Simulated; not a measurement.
Space group Pm-3m (No. 221). a = 5.273 Å, b = 5.273 Å, c = 5.273 Å, α = 90.00°, β = 90.00°, γ = 90.00°
```
atom site symmetry x y z
   K    3d    4/mm.m  0.0000  0.0000  0.5000
  Br    1b m-3m  0.5000  0.5000  0.5000
   O    1a m-3m  0.0000  0.0000  0.0000
```

Equation of state of this K$_{3}$BrO structure (not necessarily the ground state), with shape and atoms relaxed at each volume where symmetry leaves them free. Theory: DFT PBE, scalar-relativistic, plane waves, PAW.

Cutoff 420 eV; k points 6×6×6 on the computed 5-atom cell (Γ-centred); Gaussian smearing, width 0.02 eV; no spin polarisation.

```
V (Å³/atom) E − E(largest V) (meV/atom) P (GPa) gap on mesh (eV)
     25.807                        17.53     3.30              1.06
     26.687                         2.36     2.26              1.01
     27.567                        -7.58     1.38              0.97
     28.447                       -13.03     0.63              0.93
     29.327                       -14.75     0.00              0.90
     30.206                       -13.28    -0.53              0.86
     31.086                        -9.07    -0.98              0.83
     32.259                         0.00    -1.48              0.79
```

Problem. Fit a third-order Birch–Murnaghan equation to E(V).

Solution. V0 = 29.33 Å³/atom, B0 = 19 GPa, B0' = 4.5.

Wall-clock times with 5 atoms in the input, where recorded: PBE single point (7 runs), 3.4 to 4.3 s each; PBE cell relaxation, 25 s. They ran on one thread (processor not recorded). Each time covers all that its run computed. The program was a development build.
